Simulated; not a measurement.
**Zr₂Au: what changed settings do**

The reference input for the program (plane-wave DFT with PAW):

```yaml
crystal:
  lattice:
    - [-1.636, 1.636, 5.75]
    - [1.636, -1.636, 5.75]
    - [1.636, 1.636, -5.75]
  atoms:
    - { symbol: Zr, position: [0.34, 0.34, 0.0] }
    - { symbol: Zr, position: [0.66, 0.66, 0.0] }
    - { symbol: Au, position: [0.0, 0.0, 0.0] }
basis:
  ecutwfc: 420
kpoints:
  mp_grid: { grid: [6, 6, 6] }
hamiltonian:
  xc: pbe
scf:
  occupations: { method: gaussian, width: 0.1 }
output:
  forces: true
  stress: true
  eigenvalues: true
```

Command:

```bash
dft run input.yaml --threads 1 --pin off --max-ram 1331MiB --backend cpu --events-out ev --progress --plain --runs-dir out
```

The run converges in 6 SCF iterations on 30 irreducible k-points: pressure 5.05 GPa, largest force 0.094 eV/Å, no gap.

These settings were drawn at random to show what each does; none of the numbers is a converged property of the crystal. Each trial's input is given as a difference from the reference's; energies are extrapolated to zero smearing where there is one, and pressure is positive in compression.

Question: Trial 1 (volume scaled):

```diff
 crystal:
   lattice:
-    - [-1.636, 1.636, 5.75]
-    - [1.636, -1.636, 5.75]
-    - [1.636, 1.636, -5.75]
+    - [-1.6785123893, 1.6785123893, 5.899417016]
+    - [1.6785123893, -1.6785123893, 5.899417016]
+    - [1.6785123893, 1.6785123893, -5.899417016]
 basis:
-  ecutwfc: 420
+  ecutwfc: "24 Ha"
```

How does this run end?

Answer: The run converges in 6 SCF iterations on 30 irreducible k-points: energy 1.67 meV per atom below the reference, pressure -4.29 GPa, largest force 0.079 eV/Å, no gap.

Question: Trial 2:

```diff
 kpoints:
-  mp_grid: { grid: [6, 6, 6] }
+  mp_grid: { grid: [1, 3, 2] }
 hamiltonian:
-  xc: pbe
+  xc: lda
 scf:
-  occupations: { method: gaussian, width: 0.1 }
+  occupations: { method: fixed }
+  mixing: { beta: 0.24, ndim: 3 }
+  max_iter: 40
 output:
+  dos: {}
```

How does this run end?

Answer: The program refuses the input:

```text
Error: inconsistent input (scf.occupations.method, magnetization): a σ = 0 step fill (method: fixed, or a smearing width below the step floor) cannot realise an odd electron count (43) without a locked total moment — the per-k integer fill puts the same N_el/2 bands in each spin channel …
```

Next try, with these keys changed back:

```diff
 scf:
-  occupations: { method: fixed }
+  occupations: { method: gaussian, width: 0.1 }
```

The run converges in 7 SCF iterations on 4 irreducible k-points: pressure -3.03 GPa, largest force 1.001 eV/Å, no gap. It warns that the mesh lowers the symmetry.

Question: Trial 3 (volume scaled):

```diff
 crystal:
   lattice:
-    - [-1.636, 1.636, 5.75]
-    - [1.636, -1.636, 5.75]
-    - [1.636, 1.636, -5.75]
+    - [-1.5460757969, 1.5460757969, 5.4339461077]
+    - [1.5460757969, -1.5460757969, 5.4339461077]
+    - [1.5460757969, 1.5460757969, -5.4339461077]
 kpoints:
-  mp_grid: { grid: [6, 6, 6] }
+  mp_grid: { kspacing: 1.2 }
 hamiltonian:
+  dispersion: d3bj
 scf:
-  occupations: { method: gaussian, width: 0.1 }
+  occupations: { method: cold, width: 0.074 }
+  lower_state_search: standard
+  mixing: { beta: 0.24, ndim: 4, preconditioner: ldos }
+  max_iter: 50
```

What happens?

Answer: The run converges in 9 SCF iterations on 6 irreducible k-points: pressure 31.48 GPa, largest force 0.207 eV/Å, no gap.

Question: Trial 4:

```diff
 crystal:
+  symmetry: { tolerance: 0.001 }
 kpoints:
-  mp_grid: { grid: [6, 6, 6] }
+  mp_grid: { grid: [2, 2, 2], shift: [0, 0, 0.5] }
 hamiltonian:
-  xc: pbe
+  xc: lda
 scf:
-  occupations: { method: gaussian, width: 0.1 }
+  occupations: { method: fermi_dirac, width: "300 K" }
```

What does the program give?

Answer: The run converges in 8 SCF iterations on 3 irreducible k-points: pressure -1.22 GPa, largest force 1.097 eV/Å, no gap. It warns that the mesh lowers the symmetry.

Question: Trial 5:

```diff
 hamiltonian:
+  hubbard: { sites: [{ species: Zr, l: d, u_eff: 0.55 }] }
```

What does the program give?

Answer: The run converges in 11 SCF iterations on 30 irreducible k-points: pressure 5.63 GPa, largest force 0.093 eV/Å, no gap. It warns that the count of filled bands differs between k-points. Under a U the state reached may not be the lowest.

Question: Trial 6:

```diff
 basis:
-  ecutwfc: 420
+  ecutwfc: "21 Ry"
```

How does this run end?

Answer: The run converges in 6 SCF iterations on 30 irreducible k-points: energy 109 meV per atom above the reference, pressure 4.84 GPa, largest force 0.057 eV/Å, no gap. It warns that the cutoff lies under the recommended one, 420 eV for these potentials.

Question: Trial 7:

```diff
 hamiltonian:
+  dispersion: rvv10
 scf:
+  max_iter: 60
```

How does this run end?

Answer: The program refuses the input:

```text
Error: inconsistent input (hamiltonian.dispersion, hamiltonian.xc): `dispersion: rvv10` has no transferable b for PBE exchange — Sabatini et al. (2013) fitted b=6.3 to rPW86, and the PBE refits of Peng & Perdew (2017) are task-dependent (b=6.6 S22 / b=10.0 layered). Use `xc: {exchange: rpw86 …
```

Next try, with these keys changed back:

```diff
 hamiltonian:
-  dispersion: rvv10
```

The run converges in 6 SCF iterations on 30 irreducible k-points: the reference's energy to 0.01 meV per atom, pressure 5.05 GPa, largest force 0.094 eV/Å, no gap.

Question: Trial 8:

```diff
 basis:
-  ecutwfc: 420
+  ecutwfc: 400
 output:
+  populations: true
```

What does the program give?

Answer: The run converges in 6 SCF iterations on 30 irreducible k-points: energy 0.35 meV per atom above the reference, pressure 5.06 GPa, largest force 0.094 eV/Å, no gap. It warns that the cutoff lies under the recommended one, 420 eV for these potentials.

Question: Trial 9:

```diff
 basis:
-  ecutwfc: 420
+  ecutwfc: 380
+  ecutrho_ratio: 4
+  precision: f64
 kpoints:
-  mp_grid: { grid: [6, 6, 6] }
+  mp_grid: { grid: [4, 4, 4] }
```

What does the program give?

Answer: The run converges in 6 SCF iterations on 13 irreducible k-points: energy 27.4 meV per atom below the reference, pressure 4.40 GPa, largest force 0.144 eV/Å, no gap. It warns that the cutoff lies under the recommended one, 420 eV for these potentials.

Question: Trial 10:

```diff
 basis:
-  ecutwfc: 420
+  ecutwfc: 450
 scf:
+  convergence: { dr2_threshold: "1e-3 eV" }
```

What happens?

Answer: The run converges in 6 SCF iterations on 30 irreducible k-points: energy 0.39 meV per atom below the reference, pressure 5.05 GPa, largest force 0.094 eV/Å, no gap. It warns that the SCF threshold is loose for the forces; that the SCF threshold is loose for the stress.

Wall times with 3 atoms in the input, where recorded: LDA single point (2 runs), 3.5 s each; PBE+D3(BJ) single point, 5 s; PBE single point (7 runs), 4.4 to 15 s each; PBE+U single point, 30 s. They ran on one thread (processor not recorded). Each time covers all that its run computed. The program was a development build.
